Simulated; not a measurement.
# Hf3N2: tests of the settings

The task here is to estimate one member of a computed series from the others.

Computed with an electronic-structure code (DFT PBEsol, scalar-relativistic, plane waves, PAW, unless a step's input says otherwise).

**The structure to begin with**

It takes space group R3m (No. 160, trigonal). Conventional cell: a = 3.188 Å, b = 3.188 Å, c = 23.896 Å, α = 90.00°, β = 90.00°, γ = 120.00°. Hf (site symmetry 3m) is surrounded by 3 N at 2.26 Å. Around Hf (site symmetry 3m) lie 6 N at 2.28 to 2.32 Å. Around Hf (site symmetry 3m) lie 3 N at 2.24 Å. N (site symmetry 3m) has 6 Hf at 2.26 to 2.28 Å as nearest neighbours. N (site symmetry 3m) is surrounded by 6 Hf at 2.24 to 2.32 Å.

Coordinates:

```xyz
5
Lattice="1.5940 0.9203 7.9653 -1.5940 0.9203 7.9653 0.0000 -1.8406 7.9653" Properties=species:S:1:pos:R:3 pbc="T T T"
Hf    0.0000    0.0000   23.8737
Hf    0.0000    0.0000   18.5650
Hf    0.0000    0.0000    5.3262
N     0.0000    0.0000    9.2600
N     0.0000    0.0000   12.0077
```

Source of the structure: the Materials Project (structure only). It is taken as it stands there.

**The base run, which the others are set against**

Contents of input.yaml:

```yaml
crystal:
  lattice:
    - [1.594030058, 0.9203136831, 7.9652816906]
    - [-1.594030058, 0.9203136831, 7.9652816906]
    - [0.0, -1.8406273662, 7.9652816906]
  atoms:
    - { symbol: Hf, position: [0.999074, 0.999074, 0.999074] }
    - { symbol: Hf, position: [0.776915, 0.776915, 0.776915] }
    - { symbol: Hf, position: [0.222894, 0.222894, 0.222894] }
    - { symbol: "N", position: [0.387516, 0.387516, 0.387516] }
    - { symbol: "N", position: [0.502501, 0.502501, 0.502501] }
basis:
  ecutwfc: 420
kpoints:
  mp_grid: { grid: [12, 12, 12] }
hamiltonian:
  xc: pbesol
scf:
  occupations: { method: gaussian, width: 0.1 }
output:
  forces: true
  stress: true
  eigenvalues: true
  populations: true
```

Its results, from an earlier run: -9511.6784 eV/atom at zero smearing, pressure -6.14 GPa, largest force 0.286 eV/Å, no gap on the mesh, in 10 SCF cycles and 94 s.

The first run:

Contents of input.yaml:

```yaml
crystal:
  lattice:
    - [1.594030058, 0.9203136831, 7.9652816906]
    - [-1.594030058, 0.9203136831, 7.9652816906]
    - [0.0, -1.8406273662, 7.9652816906]
  atoms:
    - { symbol: Hf, position: [0.999074, 0.999074, 0.999074] }
    - { symbol: Hf, position: [0.776915, 0.776915, 0.776915] }
    - { symbol: Hf, position: [0.222894, 0.222894, 0.222894] }
    - { symbol: "N", position: [0.387516, 0.387516, 0.387516] }
    - { symbol: "N", position: [0.502501, 0.502501, 0.502501] }
basis:
  ecutwfc: 420
kpoints:
  mp_grid: { grid: [1, 1, 1] }
hamiltonian:
  xc: pbesol
scf:
  occupations: { method: gaussian, width: 0.1 }
output:
  forces: true
  stress: true
  eigenvalues: true
```

Run with:

```sh
dft run input.yaml --threads 1 --pin off --max-ram 2560MiB --backend cpu --events-out ev --progress --plain --runs-dir out
```

Among the steps run: K-point mesh set to 1×1×1; K-point mesh: 3×3×3; K-point mesh set to 6×6×6; K-point mesh set to 18×18×18.

One table of the session follows, with a row left open; its other results are not shown here.

| mesh | ΔE (meV/atom) | pressure (GPa) | largest change of a force component (eV/Å) |
| --- | --- | --- | --- |
| 1×1×1 | 1656 | 19.03 | 5.870 |
| 3×3×3 | 25.7 | -5.12 | 0.187 |
| 6×6×6 | ? | ? | ? |
| 12×12×12 | -0.74 | -6.14 | 0.009 |
| 18×18×18 | 0.00 | -6.13 | 0.000 |

Q: Estimate the row for 6×6×6 from the others.

The run gave: ΔE (meV/atom): -5.26; pressure (GPa): -6.17; largest change of a force component (eV/Å): 0.051. In the column «ΔE (meV/atom)» it is the lowest.

CPU times come from a shared host, so they are rough.

To keep in mind: The error changes sign along the series, since a k mesh isn't variational, and a metal needs dense meshes to resolve its Fermi surface. Spin-orbit coupling is left out for Hf.

Cost: 6 of the runs behind this (PBEsol single point; inputs of 5 atoms) took 2.2 s to 4 min of wall time each (median 14 s), on one thread of Intel Xeon at 2.7 GHz. The machines were shared, so the times are rough. The program was a development build.
